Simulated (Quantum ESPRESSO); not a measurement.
# SmBi (Fm-3m) in Quantum ESPRESSO: notebook, part 2 of 2

Quantum ESPRESSO 7.5. Earlier steps stand in the parts before.

### Step 3. Single point, PBEsol+D3, collinear spin, ferromagnetic start, 30.90 Å³/atom

pw.in reads:

```
&CONTROL
  calculation = 'scf'
  prefix = 'pwscf'
  outdir = './tmp'
  pseudo_dir = './pseudo'
  tprnfor = .true.
  tstress = .true.
  disk_io = 'nowf'
/
&SYSTEM
  ibrav = 0
  nat = 2
  ntyp = 2
  ecutwfc = 55
  ecutrho = 440
  nbnd = 26
  input_dft = 'pbesol'
  occupations = 'smearing'
  smearing = 'fd'
  degauss = 0.00367493
  nspin = 2
  starting_magnetization(1) = 0
  starting_magnetization(2) = 0.3125
  vdw_corr = 'grimme-d3'
  dftd3_version = 3
/
&ELECTRONS
  conv_thr = 4d-10
  electron_maxstep = 120
  mixing_beta = 0.3
/
ATOMIC_SPECIES
Bi   208.9804 Bi_pbe_v1.uspp.F.UPF
Sm   150.3600 Sm.paw.z_16.atompaw.wentzcovitch.v1.2.upf
CELL_PARAMETERS angstrom
   0.0000000000    3.1380082434    3.1380082434
   3.1380082434    0.0000000000    3.1380082434
   3.1380082434    3.1380082434    0.0000000000
ATOMIC_POSITIONS crystal
Bi     0.5000000000    0.5000000000    0.5000000000
Sm     0.0000000000    0.0000000000    0.0000000000
K_POINTS automatic
7 7 7 0 0 0
```

Potentials or basis: SSSP 1.3 efficiency PBE.

The run is started by

```console
OMP_NUM_THREADS=1 pw.x -in pw.in > pw.out
```

It took 2.4 min on 1 thread of AMD EPYC 7B13 (Zen 3), shared host; peak memory 0.71 GiB.

Results (log left out):

```
Free energy                                           : -10639.3277 eV
Pressure                                              : 2.6 GPa
Band gap on the k mesh                                : none (metal or under the smearing width)
Net moment                                            : 5.39 μB per cell
Absolute moment                                       : 5.62 μB per cell
Site moments                                          : Bi -0.09; Sm +5.43 μB
Valence electrons inside the program's atomic spheres : Bi 13.22; Sm 13.85
```

Caveat: the potentials were made for another functional, which shifts forces and pressure; the magnetic or orbital state may not be the lowest; spin-orbit coupling is left out, which moves the levels of the heavy elements; without U or exact exchange the f levels are misplaced, which can close gaps and shift moments and volumes; pairwise dispersion overbinds metals, which lowers pressure and volume.

### Step 4. Single point, PBEsol+D3, collinear spin, ferromagnetic start, 31.54 Å³/atom

Changes to pw.in since step 3:

```diff
@@ -35,5 +35,5 @@
 CELL_PARAMETERS angstrom
-   0.0000000000    3.1380082434    3.1380082434
-   3.1380082434    0.0000000000    3.1380082434
-   3.1380082434    3.1380082434    0.0000000000
+   0.0000000000    3.1596503634    3.1596503634
+   3.1596503634    0.0000000000    3.1596503634
+   3.1596503634    3.1596503634    0.0000000000
 ATOMIC_POSITIONS crystal
```

The run is started by

```console
OMP_NUM_THREADS=1 pw.x -in pw.in > pw.out
```

It took 3.4 min on 1 thread of AMD EPYC 7B13 (Zen 3), shared host; peak memory 0.73 GiB.

The run converged. Its results:

* Free energy: -10639.3448 eV
* Pressure: 1.5 GPa
* Band gap on the k mesh: none (metal or under the smearing width)
* Net moment: 5.39 μB per cell
* Absolute moment: 5.63 μB per cell
* Site moments: Bi -0.09; Sm +5.44 μB
* Valence electrons inside the program's atomic spheres: Bi 13.26; Sm 13.87

Caveat: the potentials were made for another functional, which shifts forces and pressure; the magnetic or orbital state may not be the lowest; spin-orbit coupling is left out, which moves the levels of the heavy elements; without U or exact exchange the f levels are misplaced, which can close gaps and shift moments and volumes; pairwise dispersion overbinds metals, which lowers pressure and volume.

### Step 5. Single point, PBEsol+D3, collinear spin, ferromagnetic start, 32.19 Å³/atom

Changes to pw.in since step 4:

```diff
@@ -35,5 +35,5 @@
 CELL_PARAMETERS angstrom
-   0.0000000000    3.1596503634    3.1596503634
-   3.1596503634    0.0000000000    3.1596503634
-   3.1596503634    3.1596503634    0.0000000000
+   0.0000000000    3.1810000000    3.1810000000
+   3.1810000000    0.0000000000    3.1810000000
+   3.1810000000    3.1810000000    0.0000000000
 ATOMIC_POSITIONS crystal
```

The run is started by

```console
OMP_NUM_THREADS=1 pw.x -in pw.in > pw.out
```

Run time: 4.1 min. Hardware: 1 thread of AMD EPYC 7B13 (Zen 3), shared host; peak memory 0.74 GiB.

The run converged. Its results:

```yaml
Free_energy: -10639.3534 eV
Pressure: 0.5 GPa
Band_gap_on_the_k_mesh: none (metal or under the smearing width)
Net_moment: 5.40 μB per cell
Absolute_moment: 5.64 μB per cell
Site_moments: Bi -0.09; Sm +5.45 μB
Valence_electrons_inside_the_program's_atomic_spheres: Bi 13.30; Sm 13.88
```

Caveat: the potentials were made for another functional, which shifts forces and pressure; the magnetic or orbital state may not be the lowest; spin-orbit coupling is left out, which moves the levels of the heavy elements; without U or exact exchange the f levels are misplaced, which can close gaps and shift moments and volumes; pairwise dispersion overbinds metals, which lowers pressure and volume.

### Step 6. Single point, PBEsol+D3, collinear spin, ferromagnetic start, 32.83 Å³/atom

Changes to pw.in since step 5:

```diff
@@ -35,5 +35,5 @@
 CELL_PARAMETERS angstrom
-   0.0000000000    3.1810000000    3.1810000000
-   3.1810000000    0.0000000000    3.1810000000
-   3.1810000000    3.1810000000    0.0000000000
+   0.0000000000    3.2020668391    3.2020668391
+   3.2020668391    0.0000000000    3.2020668391
+   3.2020668391    3.2020668391    0.0000000000
 ATOMIC_POSITIONS crystal
```

Potentials or basis: SSSP 1.3 efficiency PBE.

The run is started by

```console
OMP_NUM_THREADS=1 pw.x -in pw.in > pw.out
```

It took 4 min on 1 thread of AMD EPYC 7B13 (Zen 3), shared host; peak memory 0.75 GiB.

Results (log left out):

```
Free energy                                           : -10639.3546 eV
Pressure                                              : -0.4 GPa
Band gap on the k mesh                                : none (metal or under the smearing width)
Net moment                                            : 5.40 μB per cell
Absolute moment                                       : 5.65 μB per cell
Site moments                                          : Bi -0.10; Sm +5.46 μB
Valence electrons inside the program's atomic spheres : Bi 13.33; Sm 13.90
```

Caveat: the potentials were made for another functional, which shifts forces and pressure; the magnetic or orbital state may not be the lowest; spin-orbit coupling is left out, which moves the levels of the heavy elements; without U or exact exchange the f levels are misplaced, which can close gaps and shift moments and volumes; pairwise dispersion overbinds metals, which lowers pressure and volume.

### Step 7. Equation of state, PBEsol+D3, collinear spin, ferromagnetic start

Potentials or basis: SSSP 1.3 efficiency PBE.

This step only gathers the single runs of the series.

Results:

```yaml
Equilibrium_volume: 32.61 Å³/atom
Bulk_modulus: 44 GPa
Pressure_derivative_of_the_bulk_modulus: "4.1 (rough: it moves with the points fitted)"
```

Energy against volume, from the lowest point:
```tsv
volume (Å³/atom)	energy (meV/atom)
30.257	26.52
30.900	13.42
31.544	4.89
32.188	0.58
32.832	0.00
```

Caveat: the potentials were made for another functional, which shifts forces and pressure; the magnetic or orbital state may not be the lowest; spin-orbit coupling is left out, which moves the levels of the heavy elements; without U or exact exchange the f levels are misplaced, which can close gaps and shift moments and volumes. Zero-point motion and thermal expansion aren't in these numbers.
